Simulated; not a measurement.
Structure: Cu₃SbSe₄ (started from an entry of an open crystallographic database), at its r2SCAN minimum. It is tetragonal, I-42m (No. 121); a = 5.661 Å, c = 11.296 Å in the conventional setting, 22.63 Å³ an atom. Around Cu lie 4 Se at 2.41 Å; around Cu lie 4 Se at 2.40 Å; around Sb lie 4 Se at 2.60 Å; around Se lie 3 Cu at 2.40–2.41 Å and 1 Sb at 2.60 Å.

```cif
data_structure
_symmetry_space_group_name_H-M 'I-42m'
_symmetry_Int_Tables_number 121
_cell_length_a 5.6613
_cell_length_b 5.6613
_cell_length_c 11.2958
_cell_angle_alpha 90.000
_cell_angle_beta 90.000
_cell_angle_gamma 90.000
_cell_volume 362.03
loop_
_atom_site_label
_atom_site_type_symbol
_atom_site_symmetry_multiplicity
_atom_site_Wyckoff_symbol
_atom_site_fract_x
_atom_site_fract_y
_atom_site_fract_z
_atom_site_occupancy
Cu1 Cu 2 b 0.50000 0.50000 0.00000 1
Cu2 Cu 4 d 0.00000 0.50000 0.25000 1
Sb1 Sb 2 a 0.00000 0.00000 0.00000 1
Se1 Se 8 i 0.23485 0.23485 0.36651 1
```

The questions ask for values computed with a plane-wave code on this geometry. No magnetic order and no zero-point or thermal motion.

Given (6×6×6 mesh): PBE gives no gap: the lowest nominally empty band dips 0.51 eV below the top of the last filled one (its bottom at X–P (0.40 of the way from X), the top at Γ), so the cell is a metal or semimetal at this level.

(1) How does the gap change from PBE to LDA (6×6×6)?

(2) How does the gap change from PBE to PBE+SOC (6×6×6)?

(3) What does r2SCAN give for the gap (6×6×6 mesh)?

Results:

(1) With LDA the bands overlap by 0.56 eV (counted from 1, band 68 peaks at Γ and band 69 bottoms out at X–P (0.40 of the way from X)): no gap.

(2) With PBE+SOC the bands overlap by 0.52 eV (counted from 1, band 136 peaks at Γ and band 137 bottoms out at X–P (0.40 of the way from X)): no gap.

(3) With r2SCAN the bands overlap by 0.43 eV (counted from 1, band 68 peaks at Γ and band 69 bottoms out at X): no gap.

Only the levels marked +SOC include spin-orbit coupling.

Where an edge lies off the special points, it is a point of the mesh or the k point where a search put PBE's edge or least direct gap, reused for the other functionals, whose own edges may lie a little apart.

Set aside, since their points miss a band edge that the other levels read or their mesh is too coarse: PBE0.

Run times: 6 timed runs behind this (inputs of 8 atoms) took 7.3 to 64 s of wall time each (median 24 s), on 4 threads of Intel Xeon 6975P-C (Granite Rapids). Of these: LDA single point, 7.3 s; PBE band structure, 14 s; r2SCAN single point, 15 s; PBE relaxation, 33 s; r2SCAN relaxation, 57 s. Launch command: `dft run input.yaml --threads 4 --pin off --max-ram 7372MiB --backend cpu --events-out ev --progress --plain --runs-dir out`. Each time covers all that its run computed. The hosts were shared, and the program was a development build.
